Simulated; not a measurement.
Rb:

```
Rb
1.0
    -2.80250    2.80250    2.80250
     2.80250   -2.80250    2.80250
     2.80250    2.80250   -2.80250
Rb
1
Direct
  0.00000 0.00000 0.00000
```

| Quantity | Value |
| --- | --- |
| Program | unnamed code |
| Task | relaxation of cell and atoms |
| Functional | r2SCAN |
| Potentials or basis | all-electron LAPW, scalar-relativistic |
| Basis error allowed | 0.0005 eV/atom |
| k mesh | 7 × 7 × 7 |
| Occupations | fermi-dirac, width 0.1 eV |
| Spin | collinear spin, ferromagnetic start |
| Starting moments | [0.5] μB |

At the start: volume 88.04 Å³/atom.

Problem. Where does the relaxation end?

Solution. Over 4 steps the energy falls by 4.5 meV/atom and the volume is 94.32 Å³/atom (+7.1 %); space group Im-3m (No. 229, to 0.05 Å); moment 0.00 μB per cell.

Step by step:
```
step  energy change (eV)  largest force (eV/Å)  volume (Å³)
   1              0.0000                0.0000        88.04
   2             -0.0008                0.0000        88.68
   3             -0.0045                0.0000        94.32
   4             -0.0045                0.0000        94.32
```

Final structure:
```
Rb
1.0
    -2.86757    2.86757    2.86757
     2.86757   -2.86757    2.86757
     2.86757    2.86757   -2.86757
Rb
1
Direct
  0.00000 0.00000 0.00000
```

Caveat: the starting moments weren't kept.

Timing: the r2SCAN cell relaxation behind this took 18 s on one thread of Arm Neoverse V1, with a peak memory of 0.34 GiB. Launch command: `dft run input.yaml --threads 1 --pin off --max-ram 2560MiB --backend cpu --events-out ev --progress --plain --runs-dir out`. The host was shared with other jobs. The program was a development build.
